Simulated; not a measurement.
Cu3Pt: the effect of functional

Cu3Pt:

```
Pt Cu
1.0
     3.68510    0.00000    0.00000
     0.00000    3.68510    0.00000
     0.00000    0.00000    3.68510
Pt Cu
1 3
Direct
  0.00000 0.00000 0.00000
  0.50000 0.50000 0.00000
  0.50000 0.00000 0.50000
  0.00000 0.50000 0.50000
```

The cell isn't the ideal one: volume scaled by 0.98.

Alike in all runs:

* Program: an electronic-structure code
* Task: single point
* Potentials or basis: built-in PAW
* k mesh: 7 × 7 × 7
* Occupations: fermi-dirac, width 0.05 eV
* Spin: no spin polarisation

```tsv
functional	cutoff	pressure (GPa)
LDA	420 eV (not typed: the program's choice for these potentials)	?
PBEsol	420 eV (not typed: the program's choice for these potentials)	-2.6
r2SCAN	500 eV (not typed: the program's choice for these potentials)	0.1
```

What does the run with functional LDA give?

Pressure -8.7 GPa.

Caveats: the PAW data sets come from PBE, with cores solved anew for the run's functional, which leaves a small shift of forces and pressure.

Wall-clock times with 4 atoms in the input: LDA single point, 4.6 s; r2SCAN single point, 5.2 s; PBEsol single point, 5.8 s. They ran on one thread of Intel Xeon at 2.3 GHz. This isn't a like-for-like benchmark. The hosts were shared, and the program was a development build.
